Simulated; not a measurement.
Here is a calculation.

Contents of input.yaml:

```yaml
crystal:
  lattice:
    - [5.420468, -1.720512, 0.0]
    - [5.420468, 1.720512, 0.0]
    - [-2.390487, 0.0, 7.551429]
  atoms:
    - { symbol: Se, position: [0.583233, 0.583233, 0.703526] }
    - { symbol: Mg, position: [0.279588, 0.279588, 0.672988] }
    - { symbol: Mg, position: [0.95013, 0.95013, 0.454399] }
    - { symbol: Mg, position: [0.656875, 0.656875, 0.29167] }
    - { symbol: Mg, position: [0.339645, 0.339645, 0.10467] }
    - { symbol: Mg, position: [0.023862, 0.023862, 0.939414] }
hamiltonian:
  xc: lda
  pseudopotentials: { kind: paw }
kpoints:
  mp_grid: { grid: [8, 8, 4] }
scf:
  occupations: { method: fermi_dirac, width: 0.05 }
output:
  forces: true
  stress: true
  eigenvalues: true
  write_density: true
  write_potential: true
  elf: true
  volumetric_format: npy
relax:
  f_tol: 0.01
  max_steps: 40
  cell: { stress_tol: 0.05 }
```

Potentials or basis: built-in PAW.

Run with:

```sh
$ dft run input.yaml --threads 2 --pin off --max-ram 5632MiB --backend cpu --events-out ev --progress --plain --runs-dir out
```

Task: Predict the space group after relaxing (to 0.05 Å).

Result: Cm (No. 8).

Task: Predict the band gap on the k mesh.

Result: None (metal or under the smearing width).

Task: Predict the relaxed cell.

Result: a = 5.508 Å, b = 5.508 Å, c = 7.681 Å, α = 105.60°, β = 105.60°, γ = 36.13°.

Task: What does it give for the relaxed volume?

Result: 21.96 Å³/atom.

Final structure:
```yaml
crystal:
  lattice:
    - [5.23650, -1.70799, 0.04882]
    - [5.23650, 1.70799, 0.04882]
    - [-2.24134, 0.00000, 7.34649]
  atoms:
    - { symbol: Se, position: [0.58513, 0.58513, 0.70182] }
    - { symbol: Mg, position: [0.28252, 0.28252, 0.67347] }
    - { symbol: Mg, position: [0.95100, 0.95100, 0.45443] }
    - { symbol: Mg, position: [0.65538, 0.65538, 0.29437] }
    - { symbol: Mg, position: [0.33642, 0.33642, 0.10371] }
    - { symbol: Mg, position: [0.02289, 0.02289, 0.93886] }
```

Caveat: the PAW data sets come from PBE, with cores solved anew for the run's functional, which leaves a small shift of forces and pressure.

Time and hardware: the LDA cell relaxation behind this (6 atoms in its input) took 2.2 min (wall time) on 2 threads of Arm Neoverse V2, with a peak memory of 0.59 GiB. The host was shared, and the program was a development build.
